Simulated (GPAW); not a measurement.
# Zr (P6_3/mmc) in GPAW: notebook, part 2 of 2

GPAW 26.7.0. Earlier steps stand in the parts before.

## Step 3: Relaxation of cell and atoms, RPBE+D3(BJ)

Input file run.py:

```python
from ase import Atoms
from ase.calculators.mixing import SumCalculator
from ase.filters import FrechetCellFilter
from ase.io import write
from ase.optimize import LBFGS
from dftd3.ase import DFTD3
from gpaw import GPAW, PW

atoms = Atoms(['Zr', 'Zr'],
              cell=[[3.232, 0.0, 0.0],
                    [-1.616, 2.798994105, 0.0],
                    [0.0, 0.0, 5.147]],
              scaled_positions=[[0.6666666667, 0.3333333333, 0.75],
                                [0.3333333333, 0.6666666667, 0.25]],
              pbc=True)

calc = GPAW(mode=PW(600),
            xc='RPBE',
            kpts={'size': (9, 9, 5), 'gamma': True},
            occupations={'name': 'fermi-dirac', 'width': 0.05},
            nbands=24,
            convergence={'density': 1e-05, 'forces': 0.0001},
            maxiter=150,
            txt='gpaw.txt')
atoms.calc = SumCalculator([calc, DFTD3(method='rpbe', damping='d3bj')])
opt = LBFGS(FrechetCellFilter(atoms), trajectory='relax.traj', logfile='-')
done = opt.run(fmax=0.01, steps=40)
calc.write('gs.gpw')
write('result.traj', atoms)
print('Converged:', done)
print('Cell:', atoms.cell.cellpar().round(4))
print('Volume:', round(atoms.get_volume(), 4))
print(atoms.get_scaled_positions().round(5))
```

Potentials or basis: the program's PAW data sets (release 1.2.1) made for this functional, pw.

The run is started by

```console
$ OMP_NUM_THREADS=1 python run.py
```

gpaw.txt:

```text
__  _  _
 | _ |_)|_||  |
 |__||  | ||/\| - 26.7.0

Input parameters:
  mode=PW(ecut=600.0),
  convergence={'density': 1e-05, 'forces': 0.0001},
  kpts=MonkhorstPack(size=(9, 9, 5), gamma=True),
  maxiter=150,
  nbands=24,
  occupations=Occupations(name='fermi-dirac', width=0.05),
  xc=XC(name='RPBE')

Diagonalizing LCAO Hamiltonian
Converting LCAO to pw mode

           Zr

        Zr

Atoms  # Å, Bohr magnetons
|   | symbol |         x |        y |        z |    initial magnetic moments |
|---|--------|-----------|----------|----------|-----------------------------|
| 0 |     Zr |  1.616000 | 0.932998 | 3.860250 | ( 0.0000,  0.0000,  0.0000) |
| 1 |     Zr | -0.000000 | 1.865996 | 1.286750 | ( 0.0000,  0.0000,  0.0000) |

Unit cell  # Å
| periodic |         x |        y |        z |  lengths |     angles |
|----------|-----------|----------|----------|----------|------------|
|      yes |  3.232000 | 0.000000 | 0.000000 | 3.232000 |  90.000000 |
|      yes | -1.616000 | 2.798994 | 0.000000 | 3.232000 |  90.000000 |
|      yes |  0.000000 | 0.000000 | 5.147000 | 5.147000 | 120.000000 |

Number of symmetries: 12
Symmetry operations  # r_c * U_cc + t_c -> r_c
|    | kind |            matrix            |
|----|------|------------------------------|
[... 1073 lines left out ...]

Unit cell  # Å
| periodic |         x |        y |         z |  lengths |     angles |
|----------|-----------|----------|-----------|----------|------------|
|      yes |  2.892955 | 0.000000 | -0.000000 | 2.892955 |  90.000000 |
|      yes | -1.446478 | 2.505373 |  0.000000 | 2.892955 |  90.000000 |
|      yes | -0.000000 | 0.000000 |  4.793122 | 4.793122 | 120.000000 |

Number of symmetries: 12
Symmetry operations  # r_c * U_cc + t_c -> r_c
|    | kind |            matrix            |
|----|------|------------------------------|
|  0 |  σ   |  1, 1, 0,  0,-1, 0,  0, 0, 1 |
|  1 |  S6  |  1, 1, 0, -1, 0, 0,  0, 0,-1 |
|  2 |  E   |  1, 0, 0,  0, 1, 0,  0, 0, 1 |
|  3 |  C2  |  1, 0, 0, -1,-1, 0,  0, 0,-1 |
|  4 |  C2  |  0, 1, 0,  1, 0, 0,  0, 0,-1 |
|  5 |  C3  |  0, 1, 0, -1,-1, 0,  0, 0, 1 |
|  6 |  S6  |  0,-1, 0,  1, 1, 0,  0, 0,-1 |
|  7 |  σ   |  0,-1, 0, -1, 0, 0,  0, 0, 1 |
|  8 |  σ   | -1, 0, 0,  1, 1, 0,  0, 0, 1 |
[... 190 lines left out ...]
Atoms  # Å, Bohr magnetons
|   | symbol |         x |        y |        z |    initial magnetic moments |
|---|--------|-----------|----------|----------|-----------------------------|
| 0 |     Zr |  1.444976 | 0.834257 | 3.596440 | ( 0.0000,  0.0000,  0.0000) |
| 1 |     Zr | -0.000000 | 1.668514 | 1.198814 | ( 0.0000,  0.0000,  0.0000) |

Unit cell  # Å
| periodic |         x |        y |         z |  lengths |     angles |
|----------|-----------|----------|-----------|----------|------------|
|      yes |  2.889952 | 0.000000 | -0.000000 | 2.889952 |  90.000000 |
|      yes | -1.444976 | 2.502772 |  0.000000 | 2.889952 |  90.000000 |
|      yes | -0.000000 | 0.000000 |  4.795255 | 4.795255 | 120.000000 |

Number of symmetries: 12
Symmetry operations  # r_c * U_cc + t_c -> r_c
|    | kind |            matrix            |
|----|------|------------------------------|
|  0 |  σ   |  1, 1, 0,  0,-1, 0,  0, 0, 1 |
|  1 |  S6  |  1, 1, 0, -1, 0, 0,  0, 0,-1 |
|  2 |  E   |  1, 0, 0,  0, 1, 0,  0, 0, 1 |
|  3 |  C2  |  1, 0, 0, -1,-1, 0,  0, 0,-1 |
|  4 |  C2  |  0, 1, 0,  1, 0, 0,  0, 0,-1 |
|  5 |  C3  |  0, 1, 0, -1,-1, 0,  0, 0, 1 |
|  6 |  S6  |  0,-1, 0,  1, 1, 0,  0, 0,-1 |
|  7 |  σ   |  0,-1, 0, -1, 0, 0,  0, 0, 1 |
|  8 |  σ   | -1, 0, 0,  1, 1, 0,  0, 0, 1 |
[... 178 lines left out ...]
Forces  # eV/Ang
|        x |        y |        z |
|----------|----------|----------|
| -0.00000 |  0.00000 |  0.00001 |  # Zr   0
|  0.00000 | -0.00000 | -0.00001 |  # Zr   1

# Writing to gs.gpw (mode='')
```

stdout:

```text
Step          Energy          fmax
LBFGS:    0      -21.257177        4.245795
LBFGS:    1      -21.900177        3.122658
LBFGS:    2      -22.507258        1.035068
LBFGS:    3      -22.531410        0.330291
LBFGS:    4      -22.534074        0.274065
LBFGS:    5      -22.540169        0.030675
LBFGS:    6      -22.540054        0.004161
Converged: True
Cell: [  2.89     2.89     4.7953  90.      90.     120.    ]
Volume: 34.6835
[[0.66667 0.33333 0.75   ]
 [0.33333 0.66667 0.25   ]]
```

Results:

| Item | Value |
| --- | --- |
| Free energy | -22.5508 eV |
| Relaxed volume | 17.34 Å³/atom |
| Relaxed cell | a = 2.890 Å, b = 2.890 Å, c = 4.795 Å, α = 90.00°, β = 90.00°, γ = 120.00° |
| Space group after relaxing (to 0.05 Å) | P6_3/mmc (No. 194) |
| Energy gained by relaxing | 641.4 meV/atom |
| Ionic steps | 7 |
| Pressure after relaxing | 0.0 GPa |
| Band gap on the k mesh | none (metal or under the smearing width) |
| Dispersion energy per atom | -5.030 eV |

The path:
| step | energy change (eV) | largest force (eV/Å) | pressure (GPa) | volume (Å³) |
| --- | --- | --- | --- | --- |
| 1 | 0.0000 | 0.0000 | -28.73 | 46.56 |
| 2 | -0.6430 | 0.0000 | -22.74 | 42.58 |
| 3 | -1.2501 | 0.0000 | 5.39 | 33.66 |
| 4 | -1.2742 | 0.0000 | -0.26 | 34.89 |
| 5 | -1.2769 | 0.0000 | -0.25 | 34.87 |
| 6 | -1.2830 | 0.0000 | -0.21 | 34.74 |
| 7 | -1.2829 | 0.0000 | -0.03 | 34.68 |

Final structure:
```
CELL_PARAMETERS angstrom
2.88995 0.00000 0.00000
-1.44498 2.50277 0.00000
0.00000 0.00000 4.79525
ATOMIC_POSITIONS crystal
Zr 0.66667 0.33333 0.75000
Zr 0.33333 0.66667 0.25000
```

Caveat: the real-space grid changes only in steps as the cell moves; the volume moved by over 15 % at a fixed basis, so the end points are rough; the volume moved by -26 % from the deposited cell, more than functionals usually miss; pairwise dispersion overbinds metals, which lowers pressure and volume.

## Step 4: Relaxation of cell and atoms, BLYP+D4

Input file run.py:

```python
from ase.calculators.mixing import SumCalculator
from ase.filters import FrechetCellFilter
from ase.io import read, write
from ase.optimize import BFGS
from dftd4.ase import DFTD4
from gpaw import GPAW, PW, setup_paths

setup_paths.insert(0, '.')

atoms = read('Zr.xyz')

calc = GPAW(mode=PW(600),
            xc='BLYP',
            kpts={'size': (9, 9, 5), 'gamma': True},
            occupations={'name': 'fermi-dirac', 'width': 0.05},
            nbands=24,
            convergence={'density': 1e-05, 'forces': 0.0001},
            eigensolver='davidson',
            maxiter=150,
            txt='gpaw.txt')
atoms.calc = SumCalculator([calc, DFTD4(method='blyp')])
opt = BFGS(FrechetCellFilter(atoms), trajectory='relax.traj', logfile='-')
done = opt.run(fmax=0.02, steps=60)
calc.write('gs.gpw')
write('result.traj', atoms)
print('Converged:', done)
print('Cell:', atoms.cell.cellpar().round(4))
print('Volume:', round(atoms.get_volume(), 4))
print(atoms.get_scaled_positions().round(5))
```

Input file Zr.xyz:

```xyz
2
Lattice="3.2320000000 0.0000000000 0.0000000000 -1.6160000000 2.7989941050 0.0000000000 0.0000000000 0.0000000000 5.1470000000" Properties=species:S:1:pos:R:3 pbc="T T T"
Zr     1.6160000002      0.9329980349      3.8602500000
Zr    -0.0000000002      1.8659960701      1.2867500000
```

Potentials or basis: PAW data sets generated in the run's folder for this functional, pw.

The run is started by

```console
$ gpaw-setup -f BLYP Zr
$ OMP_NUM_THREADS=1 python run.py
```

The run converged. Its results:

| Quantity | Value |
| --- | --- |
| Free energy | -13.1048 eV |
| Relaxed volume | 23.42 Å³/atom |
| Relaxed cell | a = 3.228 Å, b = 3.228 Å, c = 5.191 Å, α = 90.00°, β = 90.00°, γ = 120.00° |
| Space group after relaxing (to 0.05 Å) | P6_3/mmc (No. 194) |
| Energy gained by relaxing | 0.8 meV/atom |
| Ionic steps | 5 |
| Pressure after relaxing | -0.1 GPa |
| Band gap on the k mesh | none (metal or under the smearing width) |
| Dispersion energy per atom | -0.370 eV |

Step by step:
```tsv
step	energy change (eV)	largest force (eV/Å)	pressure (GPa)	volume (Å³)
1	0.0000	0.0000	0.52	46.56
2	-0.0005	0.0000	0.37	46.64
3	-0.0015	0.0000	-0.16	46.89
4	-0.0015	0.0000	-0.17	46.90
5	-0.0017	0.0000	-0.08	46.84
```

Final structure:
```xyz
2
Lattice="3.2278 0.0000 0.0000 -1.6139 2.7953 0.0000 0.0000 0.0000 5.1913" Properties=species:S:1:pos:R:3 pbc="T T T"
Zr    1.6139    0.9318    3.8935
Zr    0.0000    1.8635    1.2978
```

Levels at points of the mesh, in eV from the Fermi level:
| k point | band 9 | band 10 | band 11 | band 12 | band 13 | band 14 | band 15 | band 16 |
| --- | --- | --- | --- | --- | --- | --- | --- | --- |
| (0.00, 0.00, 0.00) | -5.53 | -2.99 | 0.81 | 0.81 | 0.86 | 1.25 | 1.46 | 1.46 |

Caveat: the real-space grid changes only in steps as the cell moves; pairwise dispersion overbinds metals, which lowers pressure and volume.

## Step 5: Single point, PBE

Input file run.py:

```python
from ase.dft.bandgap import bandgap
from ase.io import read, write
from ase.units import GPa
from gpaw import GPAW, PW

atoms = read('POSCAR')

calc = GPAW(mode=PW(600),
            xc='PBE',
            kpts={'size': (9, 9, 5), 'gamma': True},
            occupations={'name': 'methfessel-paxton', 'order': 0, 'width': 0.027000000000000003},
            nbands=24,
            convergence={'density': 1e-05, 'energy': 1e-05},
            maxiter=150,
            txt='gpaw.txt')
atoms.calc = calc
energy = atoms.get_potential_energy()
forces = atoms.get_forces()
stress = atoms.get_stress()
calc.write('gs.gpw')
write('result.traj', atoms)
print(f'Energy: {energy:.6f} eV')
print('Forces (eV/A):')
print(forces.round(4))
print('Stress (GPa):', (stress / GPa).round(3))
print('Fermi level:', round(calc.get_fermi_level(), 4), 'eV')
print(f'Gap: {bandgap(calc)[0]:.4f} eV, direct: {bandgap(calc, direct=True)[0]:.4f} eV')
```

Input file POSCAR:

```
Zr
1.0
    3.2320000000      0.0000000000      0.0000000000
   -1.6160000000      2.7989941050      0.0000000000
    0.0000000000      0.0000000000      5.1470000000
Zr
2
Direct
    0.6666666667      0.3333333333      0.7500000000
    0.3333333333      0.6666666667      0.2500000000
```

Potentials or basis: GPAW PAW data sets (gpaw-data 1.2.1), pw.

The run is started by

```console
$ OMP_NUM_THREADS=1 python run.py
```

Hardware: 1 thread of Arm Neoverse V2, shared host.

It converged, with:

| Quantity | Value |
| --- | --- |
| Free energy | -14.8244 eV |
| Pressure | 0.2 GPa |
| Band gap on the k mesh | none (metal or under the smearing width) |

Stress tensor (GPa, compression positive):
```
-0.08  0.00  0.00
 0.00 -0.08  0.00
 0.00  0.00  0.91
```

Levels at points of the mesh, in eV from the Fermi level:
| k point | band 9 | band 10 | band 11 | band 12 | band 13 | band 14 | band 15 | band 16 |
| --- | --- | --- | --- | --- | --- | --- | --- | --- |
| (0.00, 0.00, 0.00) | -5.69 | -3.06 | 0.82 | 0.82 | 0.97 | 1.13 | 1.51 | 1.51 |

## Step 6: The runs side by side

```tsv
task	level	potentials or basis	cell	smearing	optimizer	fmax	max steps	convergence	eigensolver	gap on the mesh (eV)	pressure (GPa)	relaxed volume (Å³/atom)
relaxation of cell and atoms	PBEsol+D4	PAW data sets generated in the run's folder for this functional, pw	relaxed	fermi-dirac 0.05 eV	FIRE	0.01 eV/Å	40	density=1e-05 forces=0.0001	-	none	0.0	22.21
relaxation of cell and atoms	RPBE+D3(BJ)	the program's PAW data sets (release 1.2.1) made for this functional, pw	relaxed	fermi-dirac 0.05 eV	LBFGS	0.01 eV/Å	40	density=1e-05 forces=0.0001	-	none	0.0	17.34
relaxation of cell and atoms	BLYP+D4	PAW data sets generated in the run's folder for this functional, pw	relaxed	fermi-dirac 0.05 eV	BFGS	0.02 eV/Å	60	density=1e-05 forces=0.0001	davidson	none	-0.1	23.42
single point	PBE	GPAW PAW data sets (gpaw-data 1.2.1), pw	as given	gaussian 0.027 eV	-	-	-	-	-	none	0.2	-
```

Alike in all rows: no spin polarisation; k mesh 9 × 9 × 5; cutoff (eV) 600.

Caveats: the real-space grid changes only in steps as the cell moves (some runs); pairwise dispersion overbinds metals, which lowers pressure and volume (some runs); the volume moved by over 15 % at a fixed basis, so the end points are rough (some runs); the volume moved by -26 % from the deposited cell, more than functionals usually miss (some runs).

Total energies depend on the potentials used, so only differences within one code and one set of settings carry meaning.
